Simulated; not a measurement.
SrSi:

```
CELL_PARAMETERS angstrom
2.41500 -5.66500 0.00000
2.41500 5.66500 0.00000
0.00000 0.00000 4.04000
ATOMIC_POSITIONS crystal
Sr 0.36000 0.64000 0.25000
Sr 0.64000 0.36000 0.75000
Si 0.06600 0.93400 0.25000
Si 0.93400 0.06600 0.75000
```

* Program: an electronic-structure code
* Task: single point
* Functional: PBEsol
* Potentials or basis: all-electron LAPW, scalar-relativistic
* Cutoff: 178 eV (chosen from the basis error)
* Basis error allowed: 0.001 eV/atom
* k mesh: 6 × 6 × 7
* Occupations: fermi-dirac, width 0.05 eV
* Spin: no spin polarisation

On this cell: pressure -1.7 GPa; largest force 0.294 eV/Å; band gap on the k mesh none (metal or under the smearing width).

The same run follows on a disturbed copy (atoms moved at random, drawn with an rms of 0.05 Å):

```xyz
4
Lattice="2.4150 -5.6650 0.0000 2.4150 5.6650 0.0000 0.0000 0.0000 4.0400" Properties=species:S:1:pos:R:3 pbc="T T T"
Sr    2.4395    1.6186    1.0056
Sr    2.4355   -1.6084    3.0262
Si    2.4243    4.9065    1.0080
Si    2.3792   -4.9080    3.0066
```

Task: What changes?

Result: The energy (extrapolated to zero smearing) moves by +6.1 meV/atom; pressure -1.8 GPa; largest force 0.459 eV/Å; band gap on the k mesh none (metal or under the smearing width).

Forces on the atoms (eV/Å):
```
Sr  -0.140 -0.267 -0.036
Sr  -0.058  0.244 -0.001
Si   0.026  0.430 -0.086
Si   0.172 -0.406  0.124
```

Stress tensor (GPa, compression positive):
```
-1.77  0.03  0.01
 0.03 -1.88  0.15
 0.01  0.15 -1.70
```

Of two timed runs behind this (PBEsol single point; inputs of 4 atoms), the shorter took 20 s of wall time and the longer 97 s, on 2 threads of Arm Neoverse V1. Launch command: `dft run input.yaml --threads 2 --pin off --max-ram 8192MiB --backend cpu --events-out ev --progress --plain --runs-dir out`. The hosts were shared, and the program was a development build.
